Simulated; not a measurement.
Point defect: As on an Al site in AlAs

Computed with DFT PBE, scalar-relativistic, plane waves, PAW. Settings: 420 eV cutoff, 2×2×2 k-mesh, shifted by half a step, Gaussian smearing of 0.01 eV, collinear spin in charge +1 alone.

Host crystal, relaxed:

```yaml
crystal:
  lattice:
    - [4.04165, 0.00000, 0.00000]
    - [-2.02083, 3.50017, 0.00000]
    - [0.00000, 0.00000, 6.64117]
  atoms:
    - { symbol: Al, position: [0.33333, 0.66667, 0.00070] }
    - { symbol: Al, position: [0.66667, 0.33333, 0.50070] }
    - { symbol: As, position: [0.33333, 0.66667, 0.37530] }
    - { symbol: As, position: [0.66667, 0.33333, 0.87530] }
```

Supercell of 36 atoms, rows in host cell vectors: -1 -2 1; 2 1 1; -1 1 1. Atoms relax at the host's cell from a start displaced at random by 0.05 Å near the defect, so other minima may exist. The cell is small, so energies carry finite-size errors of tenths of an eV. The host's Kohn–Sham gap is 1.70 eV.

Defect: As on an Al site at (0.333, 0.667, 0.001) of the host cell, charge 0.

Q: Give the relaxed supercell.

A:
```
As Al
1.0
     0.00000   -7.00035    6.64117
     6.06248    3.50017    6.64117
    -6.06248    3.50017    6.64117
As Al
19 17
Direct
  0.44466 0.11032 0.44404
  0.57642 0.24272 0.57599
  0.23629 0.23660 0.90271
  0.57074 0.56910 0.23571
  0.90318 0.23660 0.23579
  0.23622 0.56914 0.57019
  0.57069 0.90228 0.90258
  0.90314 0.56911 0.90266
  0.23772 0.90347 0.23714
  0.90309 0.90229 0.57014
  0.84890 0.51446 0.51365
  0.51425 0.51450 0.84827
  0.84827 0.84700 0.18054
  0.18113 0.51413 0.18054
  0.51873 0.83267 0.51813
  0.84878 0.18005 0.84812
  0.18112 0.84699 0.84767
  0.51861 0.18443 0.16660
  0.16733 0.18434 0.51793
  0.11121 0.11071 0.78045
  0.44483 0.44688 0.11066
  0.78109 0.11070 0.11055
  0.11127 0.44682 0.44423
  0.44486 0.77690 0.78055
  0.77814 0.44391 0.77751
  0.11250 0.77830 0.11189
  0.78114 0.77685 0.44425
  0.72494 0.39088 0.38809
  0.38856 0.39093 0.72446
  0.72335 0.72216 0.05563
  0.05614 0.38929 0.05569
  0.38956 0.71963 0.38898
  0.72479 0.05476 0.72427
  0.05608 0.72215 0.72283
  0.38946 0.05534 0.05336
  0.05388 0.05530 0.38884
```
Around the defect: 1 As at 2.60 Å, 2 As at 2.61 Å, 1 As at 2.63 Å. The run ended with a moment of 0.00 μB (no spin polarisation).

This wurtzite form isn't the usual stable structure of the compound.

Wall-clock times with 36 atoms in the input, where recorded: PBE single point, 5.8 s on 4 threads of Intel Xeon 6975P-C (Granite Rapids); PBE relaxation (3 runs), 1.9 to 6.1 min each on 4 threads of Arm Neoverse V2. Launch command: `dft run input.yaml --threads 4 --pin off --max-ram 10240MiB --backend cpu --events-out ev --progress --plain --runs-dir out`. This isn't a like-for-like benchmark. The machines were shared, and the program was a development build.
